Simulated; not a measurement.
# K₃BrO: do energies and stresses tell the same story?

Method: DFT PBE, scalar-relativistic, plane waves, PAW.

Settings: cutoff 420 eV, Γ-centred mesh 6×6×6 on the computed 5-atom cell, Gaussian smearing of 0.02 eV; no spin polarisation.

Relaxed cell: Pm-3m, a = 5.273 Å, b = 5.273 Å, c = 5.273 Å, α = 90.00°, β = 90.00°, γ = 90.00°, 5 atoms in the primitive cell. Whether it is the stable form of this composition wasn't checked.

Energies at zero smearing and pressures from the stress tensor, at volumes with shape and atoms relaxed:
| V (Å³/atom) | E − E(first) (meV/atom) | P (GPa) |
| --- | --- | --- |
| 25.807 | 0.00 | 3.301 |
| 26.687 | -15.17 | 2.258 |
| 27.567 | -25.11 | 1.379 |
| 28.447 | -30.56 | 0.634 |
| 29.327 | -32.29 | 0.005 |
| 30.206 | -30.81 | -0.529 |
| 31.086 | -26.60 | -0.982 |
| 32.259 | -17.53 | -1.480 |

Q: Check P = −dE/dV between neighbouring volumes, and get the bulk modulus from the pressures alone.

A: With 1 eV/Å³ = 160.2 GPa:
```json
{"middle V (Å³/atom)": "26.247", "−ΔE/ΔV (GPa)": "2.763", "mean P (GPa)": "2.779"}
{"middle V (Å³/atom)": "27.127", "−ΔE/ΔV (GPa)": "1.810", "mean P (GPa)": "1.818"}
{"middle V (Å³/atom)": "28.007", "−ΔE/ΔV (GPa)": "0.993", "mean P (GPa)": "1.006"}
{"middle V (Å³/atom)": "28.887", "−ΔE/ΔV (GPa)": "0.313", "mean P (GPa)": "0.319"}
{"middle V (Å³/atom)": "29.766", "−ΔE/ΔV (GPa)": "-0.269", "mean P (GPa)": "-0.262"}
{"middle V (Å³/atom)": "30.646", "−ΔE/ΔV (GPa)": "-0.765", "mean P (GPa)": "-0.756"}
{"middle V (Å³/atom)": "31.673", "−ΔE/ΔV (GPa)": "-1.239", "mean P (GPa)": "-1.231"}
```

The two differ by 0.017 GPa at most. The mean of two end pressures misses the average over a step by about ΔV² P″/12, up to 0.015 GPa here; with that taken off 0.004 GPa remains. Around V = 29.327 Å³/atom, the two neighbours give B = −V ΔP/ΔV = 29.327 × 1.164 / 1.760 = 19.4 GPa, against B0 = 19.3 GPa from the Birch–Murnaghan fit of the energies.

Wall times with 5 atoms in the input, where recorded: PBE single point (8 runs), 3.4 to 33 s each; PBE cell relaxation, 25 s. They ran on one thread (processor not recorded). Each time covers all that its run computed. The program was a development build.
